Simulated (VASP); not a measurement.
A run of VASP 6.6.1:

INCAR

```
SYSTEM = TaO2
ADDGRID = .False.
ALGO = Normal
EDIFF = 1E-8
ENCUT = 900
GGA = PE
ISIF = 2
ISMEAR = 0
LASPH = .True.
LCHARG = .False.
LREAL = .False.
LWAVE = .False.
NBANDS = 26
NELM = 100
PREC = Accurate
SIGMA = 0.02
```

Contents of KPOINTS:

```
k-points
0
Gamma
  5 5 8
  0 0 0
```

POSCAR

```
TaO2
1.0
    5.0071460000      0.0000000000      0.0000000000
    0.0000000000      5.0071460000      0.0000000000
    0.0000000000      0.0000000000      2.8761010000
Ta O
2 4
Direct
    0.5000000000      0.5000000000      0.0000000000
    0.0000000000      0.0000000000      0.5000000000
    0.7852760000      0.7852760000      0.0000000000
    0.2147240000      0.2147240000      0.0000000000
    0.2852760000      0.7147240000      0.5000000000
    0.7147240000      0.2852760000      0.5000000000
```

Potentials or basis: VASP PAW PBE potentials, release 64 (Ta, O).

The run is started by

```bash
$ cat potpaw_PBE.64/Ta/POTCAR potpaw_PBE.64/O/POTCAR > POTCAR
$ mpirun -np 1 vasp_std > vasp.out
```

Hardware: 1 thread of Intel(R) Xeon(R) 6975P-C (Granite Rapids), with other jobs on the host.

Question: Estimate the wall time of this run.

Answer: Run time: 55 s on 1 thread of Intel(R) Xeon(R) 6975P-C (Granite Rapids), on a shared host, peak memory 0.32 GiB. Counts: scf iterations 17, k points 30.
